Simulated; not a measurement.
**ZrIn: enthalpy against pressure**

ZrIn, P4/mmm, a = 3.159 Å, c = 4.448 Å. The structure is a Materials Project entry; whether it is the stable form wasn't checked. The program: PBE, PAW, 420 eV, Γ-centred 14×14×10 mesh on 2 atoms, Gaussian smearing 0.10 eV; no spin polarisation. Cell and atoms are relaxed at each pressure, and no other structure is tried, so the rows at high pressure may lie past a change of phase. y is the enthalpy over the state at zero pressure; there V0 = 22.202 Å³/atom. The pressures are the targets, met within 0.02 GPa.

```tsv
P (GPa)	y (eV/atom)
-3.0	-0.4228
0.0	0.0000
3.0	0.4093
8.0	1.0671
15.0	?
30.0	3.7071
60.0	6.8920
```

Q: Fit y = c1 P + c2 P² + c3 P³ to the other rows, say what c1 and c2 mean, and predict the missing value.

A: Least squares on the rows shown. y = 0.13812 P − 0.00058297 P² + 3.2583×10⁻⁶ P³. Since dH/dP = V, c1 is V0: 0.13812 eV/GPa × 160.2 = 22.127 Å³ against 22.202; c2 = −V0/(2B0) gives B0 = 118 GPa, where a Birch–Murnaghan fit to the volumes of the same runs (not shown) gives 93 GPa: a cubic over this range folds the higher terms into c2. Above P = −c2/(3 c3) = 60 GPa the cubic's slope, the volume, would rise with pressure, so the form fails there. At P = 15.0 the fit asked for gives 1.9516 eV/atom. The run gave 1.9461 eV/atom, so the fit is 0.0055 eV/atom too high, 0.075 % of the span of the series, against an rms of 0.0017 eV/atom on the fitted rows. With a term in P⁴ added, a fit to the same known rows predicts 1.9444 eV/atom, so most of the miss is curvature that the known rows already hold.

Cost: 7 of the runs behind this (inputs of 2 atoms) took 42 to 79 s of wall time each (median 62 s), on one thread of Arm Neoverse V2 (where recorded). For example: PBE cell relaxation, 42 s. Some hosts were shared, and the program was a development build.
